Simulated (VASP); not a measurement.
Input of a VASP 6.6.1 run:

File INCAR:

```
PREC = Accurate ; ENCUT = 520
EDIFF = 1E-7 ; ISMEAR = -1
SIGMA = 0.05 ; LREAL = F
LASPH = T ; NELM = 80
ALGO = Normal ; ISIF = 2
LWAVE = F ; LCHARG = F
GGA = PS ; NBANDS = 19
```

KPOINTS

```
regular mesh
0
Gamma
  8 8 4
```

POSCAR

```
TiTeSe
1.0
    3.6851279116      0.0000000000      0.0000000000
   -1.8425639558      3.1914143876      0.0000000000
    0.0000000000      0.0000000000      6.6347506049
Te Se Ti
1 1 1
Direct
    0.6666666667      0.3333333333      0.2516679400
    0.3333333333      0.6666666667      0.7696176800
    0.0000000000      0.0000000000      0.9787153900
```

Potentials or basis: VASP PAW PBE potentials, release 64 (Te, Se, Ti_sv).

The run is started by

```console
$ cat potpaw_PBE.64/Te/POTCAR potpaw_PBE.64/Se/POTCAR potpaw_PBE.64/Ti_sv/POTCAR > POTCAR
$ mpirun -np 1 vasp_std > vasp.out
```

Q: What does it give for the band gap on the k mesh?

A: None (metal or under the smearing width).

Q: Estimate the largest force.

A: 0.097 eV/Å.

Stress tensor (GPa, compression positive):
```
-3.19  0.00  0.00
 0.00 -3.19  0.00
 0.00  0.00 -1.35
```

Caveat: the PAW data sets were made with another functional, which shifts forces and pressure a little; this functional lacks dispersion, which binds the layers, so the pressure and a relaxed spacing across them are unreliable. The run has no spin-orbit coupling, so splittings on Te are missing.

Timing: the PBEsol single point behind this (3 atoms in its input) took 49 s of wall time on one MPI rank of Intel Xeon Platinum 8488C (Sapphire Rapids). The host was shared with other jobs.
